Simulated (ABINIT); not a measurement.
A run of ABINIT 10.8.3 (patched build):

run.abi

```
pp_dirpath "./"
pseudos "Lu.GGA_PBE-JTH.xml, Sb.GGA_PBE-JTH.xml"

structure "poscar:POSCAR"
natom 2

ecut 23.0
pawecutdg 45.0

kptopt 1
ngkpt 8 8 8
nshiftk 1
shiftk 0.0 0.0 0.0

ixc 11

nband 24
occopt 3
tsmear 0.05 eV

nstep 100
tolvrs 1.0e-9

iomode 3
prtwf 0
prtden 0
prteig 0
prtebands 0
enunit 2
```

Contents of POSCAR:

```
LuSb
1.0
    0.0000000000      3.0393308489      3.0393308489
    3.0393308489      0.0000000000      3.0393308489
    3.0393308489      3.0393308489      0.0000000000
Lu Sb
1 1
Direct
    0.0000000000      0.0000000000      0.0000000000  Lu
    0.5000000000      0.5000000000      0.5000000000  Sb
```

Potentials or basis: JTH PAW PBE v2.0.

The run is started by

```sh
$ abinit run.abi > log 2>&1
```

Hardware: 1 thread of AMD EPYC 7R43 64-Core Processor (Zen 3), with other jobs on the host.

Question: How long does it take, and how much memory?

Answer: It took 110 s on 1 thread of AMD EPYC 7R43 64-Core Processor (Zen 3), with other jobs on the host, peak memory 0.19 GiB. Counts: scf iterations 33, mpi ranks 1, k points 29, bands 24, plane waves 2006.
